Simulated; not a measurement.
Debugging an equation of state with a fit of Li, space group P6_3/mmc (unnamed code's Python interface).

`eos.py`
```python
'''Energy against volume for Li, with a fit.'''

import dft as az
import numpy as np
from pymatgen.analysis.eos import EOS

vectors0 = np.array([
    [3.111, 0.0, 0.0],
    [-1.5555, 2.69421, 0.0],
    [0.0, 0.0, 5.093],
])
sites = [
    ('Li', (1 / 3, 2 / 3, 0.25)),
    ('Li', (2 / 3, 1 / 3, 0.75)),
]


def build(cell):
    crystal = az.Crystal(lattice=az.Lattice.of(cell))
    for symbol, position in sites:
        crystal = crystal.atom(symbol, position)
    return crystal

# uniform scaling of the cell
volumes, energies = [], []
for scale in np.linspace(0.92, 1.08, 7):
    cell = vectors0 * scale ** (1 / 3)
    calculation = (
        build(cell).calculation()
        .functional('PBEsol')
        .basis(470)
        .occupations('fd')
        .kpoints(11, 11, 6)
    )
    rep = calculation.run(threads=1).report
    volumes.append(abs(np.linalg.det(cell)) / len(sites))
    energies.append(rep['free_energy_ev'] / len(sites))
    print(f'V = {volumes[-1]:8.4f} A^3/atom  F = {energies[-1]:.5f} eV/atom')

for form in ['pourier_tarantola']:
    fit = EOS(eos_name=form).fit(volumes, energies)
    print(f'{form:18s} V0 {fit.v0:8.4f} A^3/atom  B0 {fit.b0_GPa:7.1f} GPa  B1 {fit.b1:5.2f}')
```

```console
$ python eos.py
Traceback (most recent call last):
  File "eos.py", line 32, in <module>
    .occupations('fd')
     ~~~~~~~~~~~^^^^^^
  ...
dft.errors.InputError: .occupations('fd'): not one of fermi_dirac, gaussian, methfessel_paxton, cold, fixed, tetrahedron, tetrahedron_uncorrected, explicit  [scf.occupations.method]
```
(Library frames cut from the traceback.)

What is wrong, and how is it mended?

The fault: the smearing's name isn't one that the program knows. The correction:

```diff
--- before
+++ after
@@ -31,3 +31,3 @@
         .basis(470)
-        .occupations('fd')
+        .occupations('Fermi-Dirac', width=0.1)
         .kpoints(11, 11, 6)
```

With that change:

Running `python eos.py` prints:
```text
DeckWarning: crystal.lattice, of which some number shows no typed digit to judge by, misses the space group found at crystal.symmetry.tolerance 1.0e-5 by more than rounding, which is why this is a warning: the operation that it misses by the most changes a [...]
V =  19.6364 A^3/atom  F = -203.00521 eV/atom
V =  20.2056 A^3/atom  F = -203.00598 eV/atom
V =  20.7748 A^3/atom  F = -203.00540 eV/atom
V =  21.3440 A^3/atom  F = -203.00360 eV/atom
V =  21.9131 A^3/atom  F = -203.00073 eV/atom
V =  22.4823 A^3/atom  F = -202.99691 eV/atom
V =  23.0515 A^3/atom  F = -202.99224 eV/atom
pourier_tarantola  V0  20.2336 A^3/atom  B0    13.6 GPa  B1  3.26
```
(Warnings from the package without file and line, shortened, repeats left out.)

Caveats:
- Total energies depend on the potentials; only differences at equal settings carry meaning.
- Shape and fractional positions are held along the curve, so the bulk modulus is an upper value where they are free to relax, by a factor of two or more in layered or hydrogen-bonded cells.
- The mesh is modest for a metal, so energies can be off by several to tens of meV an atom and pressures by half a GPa or more; differences at equal mesh fare better.
- This isn't the structure that Li takes at ambient conditions.
- The whole script took 8 s on 1 thread of Intel(R) Xeon(R) Processor @ 2.30GHz, on a shared host, peak memory 0.57 GiB.
